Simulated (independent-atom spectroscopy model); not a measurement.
## Microprobe k-ratios of CsSbSe₂

Material: CsSbSe₂, density 4.636 g/cm³ (from a DFT-relaxed cell). k-ratios are calculated against notional pure-element standards by Monte Carlo with 8000 tracks; absorption is included, secondary fluorescence is not, and H to Be give no line.

Beam 20 keV at normal incidence, take-off angle 40°.

| line | mass share (%) | k-ratio | k / mass fraction | escaping fraction | mean depth (nm) |
| --- | --- | --- | --- | --- | --- |
| Cs Lα | 32.2 | 0.294 | 0.91 | 0.82 | 560 |
| Sb Lα | 29.5 | 0.278 | 0.94 | 0.80 | 570 |
| Se Lα | 38.3 | 0.201 | 0.53 | 0.32 | 640 |

Run: 1.1 s of CPU time on 1 thread of Intel(R) Xeon(R) Processor @ 2.60GHz (shared host), peak memory 0.87 GiB. The time includes the standards where they had not yet been cached.
